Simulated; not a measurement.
# KNi2S2

Level of theory: DFT, PBE with spin–orbit coupling, two-component spinors; plane waves to 420 eV with PAW datasets, Γ-centred 10×10×10 mesh, 0.05 eV Gaussian smearing. The datasets are the program's generated set soft_2.

```
K Ni S
1.0
    -1.91115    1.91115    6.31827
     1.91115   -1.91115    6.31827
     1.91115    1.91115   -6.31827
K Ni S
1 2 2
Direct
  0.00000 0.00000 0.00000
  0.75000 0.25000 0.50000
  0.25000 0.75000 0.50000
  0.34588 0.34588 0.00000
  0.65412 0.65412 0.00000
```

The chain of runs began from a cell as deposited in COD, expanded in volume.

Magnetic state: ferromagnetic, site spin moments Ni 0.40; S 0.10 μB, along [001] (Cartesian), which lowers the symmetry.

The cell is relaxed to zero pressure at this level.

Path: Γ–X–P–N–Γ–M–S | S0–Γ | X–R | G–M, with Γ = (0.000, 0.000, 0.000), X = (0.000, 0.000, 0.500), P = (0.250, 0.250, 0.250), N = (0.000, 0.500, 0.000), M = (0.500, 0.500, -0.500), S = (0.273, 0.727, -0.273), S0 = (-0.273, 0.273, 0.273), R = (-0.046, 0.046, 0.500), G = (0.500, 0.500, -0.046) in reciprocal vectors of the calculation's cell.

Bands as a text map, energy in eV from the Fermi level (dashes), each leg drawn with the same width:
```
  3.71 |** ******     * ******   ********************* ****
  3.43 |* *  *        ****  *********   *** *****        **
  3.14 |               *      *********** *              **
  2.86 |                  *    ****                      **
  2.57 | *                     *           *               
  2.29 |                   *  *                            
  2.00 |*                   **              **             
  1.71 |*                   *                *             
  1.43 |                                                   
  1.14 |                                                   
  0.86 |**                ************    ****          ***
  0.57 |***            ************** ********         ****
  0.29 | **           ******  *    * *******            *  
  0.00 |--**--------*******----**--*********----------***--
 -0.29 | *******************   ************** *************
 -0.57 |* ************    * *********      * **************
 -0.86 |** **       **     ********         **       **  **
 -1.14 |*** *********     ***********     ***********   ***
 -1.43 |***************************************************
 -1.71 |***********************    **********************  
 -2.00 | ****      *********  ***************     *********
 -2.29 |   **************            *****    *********    
 -2.57 |  ************* **          **** **   **********   
 -2.86 |*****            ************     ****        *****
 -3.14 |**                **********       ***          ***
 -3.43 |     *******                          *******      
 -3.71 |   **      **                             ****     
 -4.00 |  ** ****** *****             ****    *********    
        Γ    X    P    N    Γ    M    SS     ΓX    RG     M
```

**Question.** By these bands, is it a metal or an insulator, and if it has a gap, where are the band edges on this path?

**Answer.** A metal: bands cross the Fermi level.

Run time: 6.7 min on 4 threads of Arm Neoverse V2, with other jobs on the host, peak memory 3 GiB.

Site moments are of spin, integrated over Gaussian weights of 0.5 Å, which gives about a tenth less on f atoms than spheres do. No antiparallel order was tried.
